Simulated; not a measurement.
## VSe2 under changes of volume

One of the cells (19.931 Å³/atom); the others are scaled copies at fixed shape and fractional positions:

```
Se V
1.0
     3.35500    0.00000    0.00000
    -1.67750    2.90552    0.00000
     0.00000    0.00000    6.13400
Se V
2 1
Direct
  0.66667 0.33333 0.75000
  0.33333 0.66667 0.25000
  0.00000 0.00000 0.00000
```

```yaml
Program: an electronic-structure code
Functional: rPW86-PBE
Potentials_or_basis: built-in PAW
Cutoff: "420 eV (not typed: the program's choice for these potentials)"
k_mesh: 9 × 9 × 5
Occupations: fermi-dirac, width 0.05 eV
Spin: collinear spin, ferromagnetic start
Starting_moments: "[0.0, 0.0, 2.0] μB"
```

```csv
volume (Å³/atom),energy over the lowest point (meV/atom),pressure (GPa),moment (μB per cell),largest force (eV/Å)
18.736,122.55,15.2,0.46,1.455
19.134,87.45,12.6,0.58,1.174
19.533,59.03,10.1,0.64,0.911
19.931,36.61,7.8,0.69,0.667
20.330,?,?,?,?
20.729,7.57,3.9,0.76,0.229
21.127,0.00,2.2,0.79,0.032
```

What does the run at 20.330 Å³/atom give?

Energy over the lowest point 19.62 meV/atom; pressure 5.8 GPa; moment 0.72 μB per cell; largest force 0.440 eV/Å.

Worked out: A Birch-Murnaghan fit of order 3 (a polynomial in V^(-2/3)) to the other rows has its minimum at 21.71 Å³/atom, just outside them, with B0 = V·E''(V) = 76 GPa and B' = 4.4 at fixed shape and positions, which overstates the stiffness. It gives 19.63 meV/atom at 20.330 Å³/atom, against the run's 19.62, and -dE/dV = 5.8 GPa, against 5.8. A parabola through the other rows of the moment, of slope 0.091 μB per Å³/atom there, gives 0.74 μB, against the run's 0.72.

Energies are extrapolated to zero smearing.

Caveats: the PAW data sets come from PBE, with cores solved anew for the run's functional, which leaves a small shift of forces and pressure; forces of over 1 eV/Å show positions far from the minimum, so gaps and moduli don't describe the material at rest (some runs).

Run times: 7 timed runs behind this (rPW86-PBE single point; inputs of 3 atoms) took 6 to 7.2 s of wall time each (median 6.4 s), on 2 threads of Arm Neoverse V2. Launch command: `dft run input.yaml --threads 2 --pin off --max-ram 5120MiB --backend cpu --events-out ev --progress --plain --runs-dir out`. The hosts were shared, and the program was a development build.
